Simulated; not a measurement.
**ZnPS₃: opening a crack plane**

ZnPS₃, C2/m, a = 5.926 Å, b = 10.266 Å, c = 6.671 Å, β = 107.1°. The structure is a Materials Project entry; whether it is the stable form wasn't checked. The program: PBE+D3(BJ), PAW, 420 eV, Γ-centred 5×5×2 mesh on 20 atoms, Gaussian smearing 0.05 eV; no spin polarisation. One cut on (001) per cell of 20 atoms is opened rigidly by x, between planes of S and S that stand 3.16 Å apart; y is the energy per area (30.420 Å², 1 eV/Å² = 16.02 J/m²).

```tsv
x (Å)	y (J/m²)
0.00	0.000
0.25	0.017
0.50	0.050
0.75	0.089
1.00	0.125
1.50	?
2.00	0.228
3.00	0.277
4.50	0.308
6.00	0.321
```

Q: Fit the universal binding curve y = W[1 − (1 + x/l) e^(−x/l)] to the other rows, give the peak stress, and predict the missing value.

A: Least squares gives W = 0.314 J/m² and l = 0.748 Å. The stress dy/dx peaks at x = l with W/(e l) = 1.5 GPa, for rigid faces. The last row already stands above W and still climbs, so W understates the work of separation. At x = 1.50: x/l = 2.005, y = 0.187 J/m². The run gave 0.185 J/m², so the fit is 0.002 J/m² too high, within the rms miss on the fitted rows (0.006 J/m²).

Cost: 12 runs of about 5.9 core-minutes in all, on Intel Xeon Platinum 8581C (Emerald Rapids) (shared hosts).